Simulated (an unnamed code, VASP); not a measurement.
One calculation of AlAu, two programs

```
Al Au
1.0
     3.22394    0.00000    0.00000
     0.00000    3.22394    0.00000
     0.00000    0.00000    3.22394
Al Au
1 1
Direct
  0.00000 0.00000 0.00000
  0.50000 0.50000 0.50000
```

The cell comes from a database or a generator and needn't be the stable form of this composition.

Alike in both runs: task single point; functional PBE; k mesh 4 × 4 × 4; occupations fermi-dirac, width 0.1 eV; no spin polarisation.

|  | VASP | unnamed code |
| --- | --- | --- |
| version | VASP 6.6.1 | unnamed code |
| potentials or method | VASP PAW PBE potentials, release 64 (Al, Au) | plane waves, PAW |
| plane-wave cutoff (eV) | 520 | 490 |
| valence electrons in the cell | 14 | 22 |

|  | VASP | unnamed code | unnamed code less VASP |
| --- | --- | --- | --- |
| pressure (GPa) | -2.9 | -2.7 | +0.22 |

The two sets of potentials don't hold the same shells in valence.

Caveats: the k mesh is coarse (spacing up to 0.49 Å⁻¹), so the values aren't converged. Spin-orbit coupling is left out, which matters for the levels of Au.
